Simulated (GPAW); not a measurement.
# SiC (Moissanite 3C) (F-43m) in GPAW: notebook, part 2 of 2

GPAW 26.7.0.

### Step 5. Single point, PBE

Contents of run.py:

```python
from ase.dft.bandgap import bandgap
from ase.io import read, write
from ase.units import GPa
from gpaw import GPAW, PW

atoms = read('SiC.xyz')

calc = GPAW(mode=PW(800),
            xc='PBE',
            kpts={'size': (10, 10, 10), 'gamma': True},
            occupations={'name': 'methfessel-paxton', 'order': 0, 'width': 0.018000000000000002},
            nbands=11,
            convergence={'density': 1e-05, 'energy': 1e-05},
            maxiter=150,
            txt='gpaw.txt')
atoms.calc = calc
energy = atoms.get_potential_energy()
forces = atoms.get_forces()
stress = atoms.get_stress()
calc.write('gs.gpw')
write('result.traj', atoms)
print(f'Energy: {energy:.6f} eV')
print('Forces (eV/A):')
print(forces.round(4))
print('Stress (GPa):', (stress / GPa).round(3))
print('Fermi level:', round(calc.get_fermi_level(), 4), 'eV')
print(f'Gap: {bandgap(calc)[0]:.4f} eV, direct: {bandgap(calc, direct=True)[0]:.4f} eV')
```

Contents of SiC.xyz:

```xyz
2
Lattice="0.0000000000 2.1790000000 2.1790000000 2.1790000000 0.0000000000 2.1790000000 2.1790000000 2.1790000000 0.0000000000" Properties=species:S:1:pos:R:3 pbc="T T T"
Si     0.0000000000      0.0000000000      0.0000000000
C      3.2685000000      3.2685000000      3.2685000000
```

Potentials or basis: GPAW PAW data sets (gpaw-data 1.2.1), pw.

Command:

```bash
$ OMP_NUM_THREADS=1 python run.py
```

gpaw.txt:

```text
__  _  _
 | _ |_)|_||  |
 |__||  | ||/\| - 26.7.0

Input parameters:
  mode=PW(ecut=800.0),
  convergence={'density': 1e-05, 'energy': 1e-05},
  kpts=MonkhorstPack(size=(10, 10, 10), gamma=True),
  maxiter=150,
  nbands=11,
  occupations=Occupations(name='methfessel-paxton', order=0, width=0.018000000000000002),
  xc=XC(name='PBE')

Diagonalizing LCAO Hamiltonian
Converting LCAO to pw mode

                 C

       Si

Atoms  # Å, Bohr magnetons
|   | symbol |        x |        y |        z |    initial magnetic moments |
|---|--------|----------|----------|----------|-----------------------------|
| 0 |     Si | 0.000000 | 0.000000 | 0.000000 | ( 0.0000,  0.0000,  0.0000) |
| 1 |      C | 3.268500 | 3.268500 | 3.268500 | ( 0.0000,  0.0000,  0.0000) |

Unit cell  # Å
| periodic |        x |        y |        z |  lengths |    angles |
|----------|----------|----------|----------|----------|-----------|
|      yes | 0.000000 | 2.179000 | 2.179000 | 3.081571 | 60.000000 |
|      yes | 2.179000 | 0.000000 | 2.179000 | 3.081571 | 60.000000 |
|      yes | 2.179000 | 2.179000 | 0.000000 | 3.081571 | 60.000000 |

Number of symmetries: 24
Symmetry operations  # r_c * U_cc + t_c -> r_c
|    | kind |            matrix            |
|----|------|------------------------------|
|  0 |  E   |  1, 0, 0,  0, 1, 0,  0, 0, 1 |
|  1 |  σ   |  1, 0, 0,  0, 0, 1,  0, 1, 0 |
|  2 |  σ   |  1, 0,-1,  0, 1,-1,  0, 0,-1 |
|  3 |  C3  |  1, 0,-1,  0, 0,-1,  0, 1,-1 |
|  4 |  C3  |  1,-1, 0,  0,-1, 1,  0,-1, 0 |
|  5 |  σ   |  1,-1, 0,  0,-1, 0,  0,-1, 1 |
|  6 |  σ   |  0, 1, 0,  1, 0, 0,  0, 0, 1 |
|  7 |  C3  |  0, 1, 0,  0, 0, 1,  1, 0, 0 |
|  8 |  C2  |  0, 1,-1,  1, 0,-1,  0, 0,-1 |
|  9 |  S4  |  0, 1,-1,  0, 0,-1,  1, 0,-1 |
| 10 |  C3  |  0, 0, 1,  1, 0, 0,  0, 1, 0 |
| 11 |  σ   |  0, 0, 1,  0, 1, 0,  1, 0, 0 |
| 12 |  S4  |  0, 0,-1,  1, 0,-1,  0, 1,-1 |
| 13 |  C3  |  0, 0,-1,  0, 1,-1,  1, 0,-1 |
| 14 |  S4  |  0,-1, 1,  1,-1, 0,  0,-1, 0 |
| 15 |  C2  |  0,-1, 1,  0,-1, 0,  1,-1, 0 |
| 16 |  C3  |  0,-1, 0,  1,-1, 0,  0,-1, 1 |
| 17 |  S4  |  0,-1, 0,  0,-1, 1,  1,-1, 0 |
| 18 |  S4  | -1, 1, 0, -1, 0, 1, -1, 0, 0 |
| 19 |  C3  | -1, 1, 0, -1, 0, 0, -1, 0, 1 |
| 20 |  C3  | -1, 0, 1, -1, 1, 0, -1, 0, 0 |
| 21 |  S4  | -1, 0, 1, -1, 0, 0, -1, 1, 0 |
| 22 |  σ   | -1, 0, 0, -1, 1, 0, -1, 0, 1 |
| 23 |  C2  | -1, 0, 0, -1, 0, 1, -1, 1, 0 |

BZ-sampling:
  Number of BZ points: 1000
  Number of IBZ points: 47

  Monkhorst-Pack size: [10, 10, 10]
  Monkhorst-Pack shift: [0.05, 0.05, 0.05]

K-points  # in reciprocal-cell coordinates
|     |                                coordinates |     weight |
|-----|--------------------------------------------|------------|
|   0 | (  0.00000000,   0.00000000,   0.00000000) | 0.00100000 |
|   1 | (  0.10000000,   0.10000000,   0.00000000) | 0.00600000 |
|   2 | (  0.10000000,   0.10000000,   0.10000000) | 0.00800000 |
|   3 | (  0.20000000,   0.10000000,   0.10000000) | 0.01200000 |
|   4 | (  0.20000000,   0.20000000,   0.00000000) | 0.00600000 |
|   5 | (  0.20000000,   0.20000000,   0.10000000) | 0.02400000 |
|   6 | (  0.20000000,   0.20000000,   0.20000000) | 0.00800000 |
|   7 | (  0.30000000,   0.20000000,   0.10000000) | 0.02400000 |
|   8 | (  0.30000000,   0.20000000,   0.20000000) | 0.02400000 |
|   9 | (  0.30000000,   0.30000000,   0.00000000) | 0.00600000 |
| ... |                                            |            |
|  46 | (  0.50000000,   0.50000000,   0.50000000) | 0.00400000 |

Plane wave coefficients: 1090
Cutoff: 800.0 eV

Spin-components: 1 (collinear spins)
Bands:           11
Projectors:      10
Spin-degeneracy: 2
Datatype:        complex128

Parallelization:
  kpt:    1
  domain: 1
  band:   1

Density:
  Valence electrons: 8.0
  Components: 1
  Grid points: [21 21 21]
  Charge: 0.0  # |e|

Potential:
  Grid points: [21 21 21]

species:
  Si:
    name:    Silicon
    Z:       14.0
    valence: 4
    core:    10
    charge:  0.0  # [|e|]
    compensation charges:
      type: gauss
      rc: 0.33  # [Å]
      lmax: 2
    cutoffs:
      filter: 1.86  # [Å]
      core: 2.06  # [Å]
    projectors
    | kind |    occ | energy [eV] | rcut [Å] |
    |------|--------|-------------|----------|
    |   3s |  2.000 |     -10.812 |    1.058 |
    |   3p |  2.000 |      -4.081 |    1.058 |
    |    s |        |      16.399 |    1.058 |
    |    p |        |      23.130 |    1.058 |
    |    d |        |       0.000 |    1.058 |

    Using partial waves for Si as LCAO basis

  C:
    name:    Carbon
    Z:       6.0
    valence: 4
    core:    2
    charge:  0.0  # [|e|]
    compensation charges:
      type: gauss
      rc: 0.20  # [Å]
      lmax: 2
    cutoffs:
      filter: 1.14  # [Å]
      core: 1.14  # [Å]
    projectors
    | kind |    occ | energy [eV] | rcut [Å] |
    |------|--------|-------------|----------|
    |   2s |  2.000 |     -13.751 |    0.635 |
    |   2p |  2.000 |      -5.284 |    0.635 |
    |    s |        |      13.461 |    0.635 |
    |    p |        |      21.927 |    0.635 |
    |    d |        |       0.000 |    0.635 |

    Using partial waves for C as LCAO basis

Reference energy: -8913.972366  # eV

eigensolver:
  PPCG
  Converge bands: occupied
  niter=2

density mixing:
  MSR1-Mixer
  Pratt-step length: 0.05
  Maximum mixing coefficient: 0.75
  Old densities: 10
  SVD Regularization: 0.005
  Good broyden scale: 1.0
  Trust region scale: 1.0
  Backstep threshold: 4.0
  History deletion threshold: 6.0
  Fourier metric: weight=20.0, sigma=0.015

occupation numbers:
  Methfessel-Paxton:
    width: 0.0180  # eV
    order: 0

poisson solver:
  ecut: 6400.0  # eV

xc functional:
  name: PBE with 2 nearest neighbor stencil

convergence criteria:
[... 6 lines left out ...]
|iter     | |      energy | eigst |  dens |
|---------|-|-------------|-------|-------|
|iter:   1| |  -16.600380 | -0.14 |       |
|iter:   2| |  -16.224167 | -2.40 | -0.56 |
|iter:   3| |  -14.971365 | -0.86 | -0.61 |
|iter:   4| |  -14.976867 | -2.91 | -1.32 |
|iter:   5| |  -14.980123 | -3.44 | -1.68 |
|iter:   6| |  -14.980190 | -5.39 | -2.69 |
|iter:   7| |  -14.980196c| -6.57 | -3.26 |
|iter:   8| |  -14.980196c| -8.21c| -4.13 |
|iter:   9| |  -14.980196c| -8.47c| -5.07c|

Converged in 9 steps
Energy contributions relative to reference atoms: (reference = -8913.972366)

Energy contributions:
  Kinetic:          16.218554
  Coulomb:         -13.664417
  Zero:             -0.014558
  External:          0.000000
  Xc:              -17.519776
  Entropy:          -0.000000
  Spinorbit:         0.000000
  ----------------------------
  Free energy:     -14.980196
  Extrapolated:    -14.980196

dipole moment: (-8.058132, -8.058132, -8.058132)  # |e|*Ang

Fermi level: 9.457
Eigenvalues  # (at kpt = [0.000, 0.000, 0.000])
| band index |      eig [eV] | occ [0-2] |
|------------|---------------|-----------|
|          0 |        -7.165 |     2.000 |
|          1 |         8.249 |     2.000 |
|          2 |         8.249 |     2.000 |
|          3 |         8.249 |     2.000 |
|          4 |        14.507 |     0.000 |
|          5 |        15.550 |     0.000 |
|          6 |        15.550 |     0.000 |
|          7 |        15.550 |     0.000 |
|          8 |        22.761 |     0.000 |
|          9 |        22.762 |     0.000 |
|         10 |        24.741 |     0.000 |

Gap: 1.349 eV
Transition (v -> c):
  (s=0, k=0, n=3, [0.00, 0.00, 0.00]) -> (s=0, k=41, n=4, [0.50, 0.50, 0.00])
Direct/indirect transitions are different
Direct gap: 4.542 eV
Transition at: (s=0, k=41, n=3, [0.50, 0.50, 0.00])

Forces  # eV/Ang
|        x |       y |       z |
|----------|---------|---------|
| -0.00000 | 0.00000 | 0.00000 |  # Si   0
|  0.00000 | 0.00000 | 0.00000 |  # C    1

Stress tensor  # eV/Ang^3
|         x |         y |         z |
|-----------|-----------|-----------|
| -0.028154 |  0.000000 | -0.000000 |
|  0.000000 | -0.028154 | -0.000000 |
| -0.000000 | -0.000000 | -0.028154 |

# Writing to gs.gpw (mode='')
```

What came out:

```yaml
Free_energy: -14.9802 eV
Pressure: 4.5 GPa
Band_gap_on_the_k_mesh: 1.35 eV, indirect (least direct gap 4.54 eV)
```

Levels at points of the mesh, in eV from the valence-band top:
```
           k point  band 1  band 2  band 3  band 4  band 5  band 6  band 7
(0.00, 0.00, 0.00)  -15.41    0.00    0.00    0.00    6.26    7.30    7.30
(0.50, 0.50, 0.00)  -10.40   -7.80   -3.19   -3.19    1.35    4.31   14.03
(0.50, 0.50, 0.50)  -11.85   -8.55   -1.05   -1.05    5.43    7.22    7.22
```

### Step 6. Summary

```csv
level,potentials or basis,smearing,gap on the mesh (eV),pressure (GPa)
PBEsol,"PAW data sets generated in the run's folder for this functional, pw",gaussian 0.1 eV,1.24,1.0
PBE,"GPAW PAW data sets (gpaw-data 1.2.1), pw",gaussian 0.016 eV,1.35,4.5
PBE,"GPAW PAW data sets (gpaw-data 1.2.1), pw",gaussian 0.017 eV,1.35,4.5
PBE,"GPAW PAW data sets (gpaw-data 1.2.1), pw",gaussian 0.018 eV,1.35,4.5
```

Alike in all rows: task single point; no spin polarisation; cell as given; k mesh 10 × 10 × 10; cutoff (eV) 800.

Absolute energies hang on the potentials; compare differences alone.

### Step 7. How close it comes

Step 2. Measured gap of SiC: 2.4 eV (indirect; quoted in “Insight into the structural, elastic and electronic properties of a new orthorhombic 6O-SiC polytype”, 2020, pmc:7200658). This calculation gives 1.24 eV (-1.16 eV). The value is that of PBEsol on a finite k mesh, which can miss the band edges, without temperature or zero-point motion. Semilocal functionals fall short of measured gaps as a rule.

Step 3. Measured gap of SiC: 2.4 eV (indirect; quoted in “Insight into the structural, elastic and electronic properties of a new orthorhombic 6O-SiC polytype”, 2020, pmc:7200658). This calculation gives 1.35 eV (-1.05 eV). The value is that of PBE on a finite k mesh, which can miss the band edges, without temperature or zero-point motion. Semilocal functionals fall short of measured gaps as a rule.

Step 4. A measured gap of SiC is 2.4 eV (indirect; quoted in “Insight into the structural, elastic and electronic properties of a new orthorhombic 6O-SiC polytype”, 2020, pmc:7200658); the calculated 1.35 eV misses it by -1.05 eV. The value is that of PBE on a finite k mesh, which can miss the band edges, without temperature or zero-point motion. Semilocal functionals fall short of measured gaps as a rule.

Step 5. Against the measured gap of SiC, 2.4 eV (indirect; quoted in “Insight into the structural, elastic and electronic properties of a new orthorhombic 6O-SiC polytype”, 2020, pmc:7200658), the calculated 1.35 eV is off by -1.05 eV. The value is that of PBE on a finite k mesh, which can miss the band edges, without temperature or zero-point motion. Semilocal functionals fall short of measured gaps as a rule.
